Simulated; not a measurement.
# BN: what changed settings do

The reference input for the program (plane-wave DFT with PAW):

```yaml
crystal:
  lattice:
    - [2.5539396017, 0.0, 0.0]
    - [-1.2769698009, 2.2117765748, 0.0]
    - [0.0, 0.0, 4.226855]
  atoms:
    - { symbol: B, position: [0.66666667, 0.33333333, 0.999724] }
    - { symbol: B, position: [0.33333333, 0.66666667, 0.499724] }
    - { symbol: "N", position: [0.66666667, 0.33333333, 0.625276] }
    - { symbol: "N", position: [0.33333333, 0.66666667, 0.125276] }
basis:
  ecutwfc: 420
kpoints:
  mp_grid: { grid: [6, 6, 4] }
hamiltonian:
  xc: pbe
scf:
  occupations: { method: gaussian, width: 0.1 }
output:
  forces: true
  stress: true
  eigenvalues: true
```

Command:

```bash
dft run input.yaml --threads 1 --pin off --max-ram 1331MiB --backend cpu --events-out ev --progress --plain --runs-dir out
```

The run converges in 6 SCF iterations on 21 irreducible k-points: pressure -0.03 GPa, largest force 0.021 eV/Å, gap on the sampled k-points 5.21 eV.

These settings were drawn at random to show what each does; none of the numbers is a converged property of the crystal. Each trial's input is given as a difference from the reference's; energies are extrapolated to zero smearing where there is one, and pressure is positive in compression. Charged cells sit in a uniform background, and their pressures hang on that convention.

Question: Trial 1:

```diff
 crystal:
+  symmetry: { time_reversal: false }
 basis:
-  ecutwfc: 420
+  ecutwfc: 450
```

How does this run end?

Answer: The program refuses the input:

```text
Error: inconsistent input (crystal.symmetry.time_reversal, crystal.symmetry.detect): time_reversal: false is refused where crystal.symmetry.detect is not typed false — with detection left on, false cannot take time reversal from the run: detection, or the section that takes its place, decides whether it is kept …
```

Next try, with these keys changed back:

```diff
 crystal:
-  symmetry: { time_reversal: false }
```

The run converges in 6 SCF iterations on 21 irreducible k-points: energy 2.47 meV per atom below the reference, pressure 0.00 GPa, largest force 0.021 eV/Å, gap on the sampled k-points 5.21 eV.

Question: Trial 2:

```diff
 basis:
+  ecutrho_ratio: 2.5
 scf:
+  max_iter: 80
```

What happens?

Answer: The program refuses the input:

```text
Error: YAML parse error: error: line 13 column 18: invalid u32
```

Question: Trial 3:

```diff
 hamiltonian:
+  dispersion: d4
 scf:
-  occupations: { method: gaussian, width: 0.1 }
+  occupations: { method: gaussian, width: "0.01 Ry" }
```

What happens?

Answer: The run converges in 6 SCF iterations on 21 irreducible k-points: pressure -5.57 GPa, largest force 0.023 eV/Å, gap on the sampled k-points 5.21 eV.

Question: Trial 4:

```diff
 basis:
-  ecutwfc: 420
+  ecutwfc: 170
 hamiltonian:
-  xc: pbe
+  xc: r2scan
 scf:
-  occupations: { method: gaussian, width: 0.1 }
+  occupations: { method: fermi_dirac, width: 0.19 }
+  lower_state_search: standard
+  mixing: { algorithm: msr1, ndim: 4 }
+  initial_density: { chi_scale: 0, normalization: atom }
+  convergence: { dr2_threshold: "1e-7 eV" }
+  max_iter: 75
```

What happens?

Answer: The run converges in 6 SCF iterations on 21 irreducible k-points: pressure 19.26 GPa (unreliable at so low a cutoff), largest force 0.134 eV/Å (unreliable too), gap on the sampled k-points 5.65 eV. It warns that the cutoff lies under the recommended one, 500 eV for these potentials; that the SCF threshold is loose for the stress.

Question: Trial 5:

```diff
+total_charge: -40
 scf:
+  max_iter: 52
```

What does the program give?

Answer: The run converges in 8 SCF iterations on 21 irreducible k-points: pressure 2294 GPa (with the neutralising background of the charged cell), largest force 1.065 eV/Å, no gap.

Question: Trial 6:

```diff
 basis:
-  ecutwfc: 420
+  ecutwfc: 160
 kpoints:
-  mp_grid: { grid: [6, 6, 4] }
+  mp_grid: { grid: [3, 3, 2], shift: [0.5, 0.5, 0.5] }
 hamiltonian:
-  xc: pbe
+  xc: lda
 scf:
-  occupations: { method: gaussian, width: 0.1 }
+  occupations: { method: gaussian, width: 0.02 }
+  n_extra_bands: 2
+md:
+  timestep: 2.0
+  n_steps: 3
+  ensemble: nvt_langevin
+  temperature: 600
+  initial_velocities: maxwell_boltzmann
+  seed: 88
```

How does this run end?

Answer: The trajectory runs its 3 steps, with temperatures 450, 329, 350, 393 K; at its end: pressure 19.84 GPa (unreliable at so low a cutoff), largest force 0.943 eV/Å (unreliable too), gap on the sampled k-points 6.89 eV. It warns that the cutoff lies under the recommended one, 420 eV for these potentials; that the SCF threshold is loose for the stress.

Question: Trial 7:

```diff
 basis:
+  xc_grid: 1
 kpoints:
-  mp_grid: { grid: [6, 6, 4] }
+  mp_grid: { grid: [3, 3, 1] }
 hamiltonian:
-  xc: pbe
+  xc: lda
 scf:
-  occupations: { method: gaussian, width: 0.1 }
+  occupations: { method: gaussian, width: 0.0025 }
+relax:
+  adjacent_minimum: "off"
+  f_tol: 0.01
+  max_steps: 10
+  cell: { p_target: -3 }
```

How does this run end?

Answer: The relaxation ends after 9 steps and 39 SCF iterations, 56.3 meV per atom in free energy under its start, at 5.84 Å³/atom: pressure -3.00 GPa, gap on the sampled k-points 5.35 eV.

Question: Trial 8:

```diff
 kpoints:
-  mp_grid: { grid: [6, 6, 4] }
+  mp_grid: { grid: [3, 3, 2] }
 scf:
-  occupations: { method: gaussian, width: 0.1 }
+  occupations: { method: fixed }
+  lower_state_search: "off"
+  mixing: { ndim: 4, preconditioner: kerker_dos }
+  convergence: { dr2_threshold: "1e-6 eV" }
+  max_iter: 90
```

What happens?

Answer: The run converges in 6 SCF iterations on 6 irreducible k-points: energy 94.7 meV per atom above the reference, pressure 1.71 GPa, largest force 0.244 eV/Å, gap on the sampled k-points 5.16 eV. It warns that the SCF threshold is loose for the forces; that the SCF threshold is loose for the stress.

Wall-clock times with 4 atoms in the input, where recorded: PBE single point (4 runs), 1.5 to 5.5 s each; r2SCAN single point, 2.5 s; LDA dynamics run, 4 s; PBE+D4 single point, 5 s; LDA cell relaxation, 9.8 s. They ran on one thread (processor not recorded). The times give a sense of scale, and aren't a controlled comparison. The program was a development build.
